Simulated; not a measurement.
Telling polymorphs of La2Ti2O7 apart by ⁴⁷Ti

Level of theory: DFT, r2SCAN, plane waves and PAW, scalar-relativistic, 500 eV cutoff. Q(⁴⁷Ti) = 302.0 mb, I = 5/2. The cells come from the Materials Project (computed, not necessarily observed phases), with the atoms as given. Calculated pressures reach 3 GPa in size and forces 0.3 eV/Å in them. Spin–orbit coupling is left out, which moves gradients at and beside heavy atoms (La) by some per cent and at some sites by far more.

Problem. Rank the structures by their largest ⁴⁷Ti |C_Q|, smallest first.
A.
La2Ti2O7
Space group Cmc2_1 (No. 36); a = 3.9137, b = 25.5973, c = 5.5697 Å.

| site | Wyckoff | site symmetry | x | y | z |
| --- | --- | --- | --- | --- | --- |
| La1 | 4a | m.. | 0.5000 | 0.2024 | 0.6622 |
| La3 | 4a | m.. | 0.5000 | 0.0528 | 0.2445 |
| Ti5 | 4a | m.. | 0.5000 | 0.6627 | 0.2035 |
| Ti7 | 4a | m.. | 0.5000 | 0.5603 | 0.7410 |
| O9 | 4a | m.. | 0.5000 | 0.7196 | 0.4185 |
| O11 | 4a | m.. | 0.5000 | 0.6169 | 0.5506 |
| O13 | 4a | m.. | 0.5000 | 0.1534 | 0.2432 |
| O15 | 4a | m.. | 0.5000 | 0.0493 | 0.7686 |
| O17 | 4a | m.. | 0.5000 | 0.5110 | 0.4762 |
| O19 | 4a | m.. | 0.5000 | 0.4079 | 0.5596 |
| O21 | 4a | m.. | 0.5000 | 0.2976 | 0.4364 |
B.
La2Ti2O7
Space group Fd-3m:1 (No. 227); a = 10.4870 Å.

```csv
site,Wyckoff,site symmetry,x,y,z
La,16d,.-3m,0.3750,0.3750,0.6250
Ti,16c,.-3m,0.3750,0.3750,0.1250
O9,8b,-43m,0.2500,0.2500,0.7500
O11,48f,2.mm,0.7500,0.5522,0.2500
```

Solution. B (15.2 MHz), A (23.9 MHz).

Of two timed runs behind this (inputs of 22 atoms), the shorter took 62 s of wall time and the longer 6.2 min, on one thread of Arm Neoverse V2. Launch command: `dft run input.yaml --threads 1 --pin off --max-ram 2560MiB --backend cpu --events-out ev --progress --plain --runs-dir out`. The hosts were shared with other jobs. The program was a development build.
